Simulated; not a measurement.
## TiAl3: the effect of functional

TiAl3:

```
CELL_PARAMETERS angstrom
2.83968 0.00000 0.00000
0.00000 4.68126 0.00000
0.00000 0.00000 4.90074
ATOMIC_POSITIONS crystal
Ti 0.00000 0.50000 0.16592
Al 0.00000 0.00000 0.83590
Al 0.50000 0.00000 0.33091
Al 0.50000 0.50000 0.66727
```

The cell comes from a database or a generator and needn't be the stable form of this composition.

Alike in all runs:

* Program: an electronic-structure code
* Task: band structure
* Potentials or basis: all-electron LAPW, scalar-relativistic
* Cutoff: 212 eV
* Basis error allowed: 0.002 eV/atom
* k mesh: 9 × 6 × 6
* Occupations: fermi-dirac, width 0.05 eV
* Spin: no spin polarisation

Question: One run gave: pressure -5.1 GPa; largest force 0.09 eV/Å. Which functional did it use?
A. r2SCAN
B. PBEsol
C. LDA

Answer: C.

```csv
functional,pressure (GPa),largest force (eV/Å)
PBEsol,-2.4,0.05
LDA,-5.1,0.09
r2SCAN,-2.1,0.04
```

Not every run made on this cell is shown here.

Timing: 3 timed runs behind this (inputs of 4 atoms) needed 29 to 38 s of wall time each, on 2 threads of AMD EPYC 7R43 (Zen 3). The hosts were shared with other jobs. The program was a development build.
